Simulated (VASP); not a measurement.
Here is a VASP 6.6.1 calculation.

The input POSCAR:

```
CsBr
1.0
    4.3256222200      0.0000000000      0.0000000000
    0.0000000000      4.3256222200      0.0000000000
    0.0000000000      0.0000000000      4.3256222200
Cs Br
1 1
Direct
    0.0000000000      0.0000000000      0.0000000000
    0.5000000000      0.5000000000      0.5000000000
```

File INCAR.step1:

```
SYSTEM = CsBr
PREC     = Accurate       ! precision mode
ENCUT    = 600            ! plane-wave cutoff, eV
EDIFF    = 1E-5           ! SCF threshold, eV
ISMEAR   = 0              ! smearing method
SIGMA    = 0.02           ! smearing width, eV
LREAL    = .False.        ! projectors in reciprocal space
LASPH    = .True.         ! aspherical terms in the spheres
NELM     = 100            ! most SCF steps
ALGO     = Normal         ! electronic algorithm
LWAVE    = .True.         ! write WAVECAR
LCHARG   = .False.        ! write CHGCAR
GGA      = PE             ! functional
KPAR     = 4
```

INCAR.step2

```
SYSTEM = CsBr
PREC     = Accurate       ! precision mode
ENCUT    = 600            ! plane-wave cutoff, eV
EDIFF    = 1E-6           ! SCF threshold, eV
ISMEAR   = 0              ! smearing method
SIGMA    = 0.02           ! smearing width, eV
LREAL    = .False.        ! projectors in reciprocal space
LASPH    = .True.         ! aspherical terms in the spheres
NELM     = 100            ! most SCF steps
ALGO     = Normal         ! electronic algorithm
ISIF     = 3              ! what is computed and relaxed
LWAVE    = .False.        ! write WAVECAR
LCHARG   = .False.        ! write CHGCAR
GGA      = PE             ! functional
LHFCALC  = .True.         ! exact exchange
HFSCREEN = 0.2            ! screening, 1/A
PRECFOCK = Fast         
IBRION   = 2              ! ionic algorithm
NSW      = 60             ! ionic steps
EDIFFG   = -0.005         ! ionic threshold
ISTART   = 1            
KPAR     = 4
```

KPOINTS

```
regular mesh
0
Gamma
  4 4 4
  0 0 0
```

Potentials or basis: VASP PAW PBE potentials, release 64 (Cs_sv, Br).

Launch:

```console
$ cat potpaw_PBE.64/Cs_sv/POTCAR potpaw_PBE.64/Br/POTCAR > POTCAR
$ cp INCAR.step1 INCAR
$ mpirun -np 4 vasp_std > vasp.out
$ cp INCAR.step2 INCAR
$ mpirun -np 4 vasp_std > vasp.out
```

(1) Predict the relaxed cell.

(2) Predict the band gap on the k mesh.

## Answers

(1) a = 4.359 Å, b = 4.359 Å, c = 4.359 Å, α = 90.00°, β = 90.00°, γ = 90.00°.

(2) 5.50 eV, indirect (least direct gap 5.52 eV).

Caveat: spin-orbit coupling is left out, which moves the levels of the heavy elements.

The HSE06 cell relaxation behind this (2 atoms in its input) took 5.7 min of wall time on 4 MPI ranks of Intel Xeon Platinum 8488C (Sapphire Rapids). The host was shared, so the time is rough.
